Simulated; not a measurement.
**One structure, 3 elements: BN, AlN, GaN**

Plane-wave DFT with scalar-relativistic PAW potentials, cutoff 420 eV, Γ-centred meshes chosen by cell and gap, Gaussian smearing with energies taken to zero width. Every cell was relaxed (cell and atoms) in a run of its own, within the symmetry of its start. Functional: LDA.

All members share space group P6_3mc and the same sites; only the element on one set of sites changes (B, Al, Ga). Members needn't be the stable form of their composition. Energies over the elements, where given, are against the elements' standard states in the same functional (H₂, N₂, O₂ and halogens uncorrected, Hg as a solid). The first member:

Space group P6_3mc (No. 186). a = 2.523 Å, b = 2.523 Å, c = 4.175 Å, α = 90.00°, β = 90.00°, γ = 120.00°
```tsv
atom	site	symmetry	x	y	z
B	2b	3m.	0.6667	0.3333	0.9997
N	2b	3m.	0.6667	0.3333	0.6253
```

Problem. How do size, gap and binding change down the group?

Solution.
```tsv
compound	V (Å³/atom)	a (Å)	c (Å)	gap on mesh (eV)	energy over elements (eV/atom)
BN	5.76	2.523	4.175	4.93	-1.542
AlN	10.21	3.089	4.943	4.42	-1.701
GaN	11.05	3.152	5.138	2.13	-0.769
```

Over the series the volume grows at each step down the group; the gap narrows; binding against the elements is strongest for Al.

Run times: 7 timed runs behind this took 0.66 to 46 s of wall time each (median 11 s), on 1 to 8 threads of various AMD EPYC and Intel Xeon processors (where recorded). Some hosts were shared, so the times are rough. The program was a development build.
